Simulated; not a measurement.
# ScHO2: the band gap up the ladder of functionals

One table from this session's results is given with a row withheld; the runs are named, their logs left out.

Code: an electronic-structure code. PAW datasets, plane waves. Computed at 0 K without zero-point motion; spin polarisation is off.

### Starting point

The cell was relaxed beforehand with r2SCAN+rVV10.

Space group Cmc2_1 (No. 36), orthorhombic; conventional cell a = 3.242 Å, b = 12.870 Å, c = 4.021 Å, 10.49 Å³ an atom. Near Sc stand 6 O at 2.07–2.15 Å; near H stand 1 O at 0.99 Å; near O stand 4 Sc at 2.07–2.15 Å; near O stand 1 H at 0.99 Å.

Coordinates:

```
Sc H O
1.0
     1.62124   -6.43510    0.00000
     1.62124    6.43510    0.00000
     0.00000    0.00000    4.02069
Sc H O
2 2 4
Direct
  0.32418 0.67582 0.74883
  0.67582 0.32418 0.24883
  0.98397 0.01603 0.56837
  0.01603 0.98397 0.06837
  0.71489 0.28511 0.74812
  0.28511 0.71489 0.24812
  0.93037 0.06963 0.74527
  0.06963 0.93037 0.24527
```

The first run:

Input file input.yaml:

```yaml
crystal:
  lattice:
    - [1.6212440952, -6.4351036649, 0.0]
    - [1.6212440952, 6.4351036649, 0.0]
    - [0.0, 0.0, 4.0206888909]
  atoms:
    - { symbol: Sc, position: [0.324184163, 0.675815837, 0.7488344172] }
    - { symbol: Sc, position: [0.675815837, 0.324184163, 0.2488344172] }
    - { symbol: H, position: [0.9839721377, 0.0160278623, 0.5683700437] }
    - { symbol: H, position: [0.0160278623, 0.9839721377, 0.0683700437] }
    - { symbol: O, position: [0.7148878964, 0.2851121036, 0.748124531] }
    - { symbol: O, position: [0.2851121036, 0.7148878964, 0.248124531] }
    - { symbol: O, position: [0.9303730726, 0.0696269274, 0.7452720182] }
    - { symbol: O, position: [0.0696269274, 0.9303730726, 0.2452720182] }
kpoints:
  mp_grid: { grid: [8, 8, 6] }
  band_path:
    path:
      - [[0.0, 0.0, 0.0], [-0.5, 0.5, 1.282598224815e-34], [-0.2658681292185, 0.7341318707815, 4.354860327492e-34]]
      - [[0.2658681292185, 0.2658681292185, 3.488703075667e-34], [0.0, 0.0, 0.0], [4.493312722776e-50, -4.489509212639e-50, 0.5], [0.2658681292185, 0.2658681292185, 0.5]]
      - [[-0.2658681292185, 0.7341318707815, 0.5], [-0.5, 0.5, 0.5], [-0.5, 0.5, 1.282598224815e-34]]
      - [[0.0, 0.0, 0.0], [-1.59177586004e-17, 0.5, 3.921781701579e-34], [-1.59177586004e-17, 0.5, 0.5], [4.493312722776e-50, -4.489509212639e-50, 0.5], [-0.5, 0.5, 0.5]]
    npoints: 10
hamiltonian:
  xc: pbe
scf:
  occupations: { method: fermi_dirac, width: 0.02 }
  n_extra_bands: 6
output:
  forces: true
  stress: true
  eigenvalues: true
  write_density: true
  write_potential: true
  elf: true
  volumetric_format: npy
```

Launch:

```sh
$ dft run input.yaml --threads 4 --pin off --max-ram 5529MiB --backend cpu --events-out ev --progress --plain --runs-dir out
```

Among the steps run: PBE bands along the symmetry lines; r2SCAN; Single point with HSE06; Single point with PBE0.

One table of the session follows, with a row left open; its other results are not shown here.

| level | gap (eV) |
| --- | --- |
| PBE | 4.51 |
| r2SCAN | 5.01 |
| HSE06 | ? |
| PBE0 | 7.08 |

**Question.** Estimate the row for HSE06.

As computed: gap (eV): 6.32. In the column «gap (eV)» it lies between r2SCAN (5.01) and PBE0 (7.08).

Meshes: PBE 8×8×6, r2SCAN 8×8×6, HSE06 6×6×4, PBE0 6×6×4

What this shows: The gap runs from 4.51 eV (PBE) to 7.08 eV (PBE0). Against HSE06, PBE is short by 1.81 eV, at 71 % of it, and r2SCAN 79 %. PBE0 lies 0.77 eV above HSE06, which differs from it by screening the long-range exchange.

To keep in mind: Warnings in the runs' records: stress exchange threshold loose, stress scf threshold loose.

Wall times with 8 atoms in the input: PBE band structure, 3.8 s; r2SCAN single point, 6.5 s; HSE06 single point, 98 s; PBE0 single point, 1.8 min. They ran on 4 threads of AMD EPYC 9R45 (Zen 5). The times give a sense of scale, and aren't a controlled comparison. The hosts were shared, so the times are rough. The program was a development build.
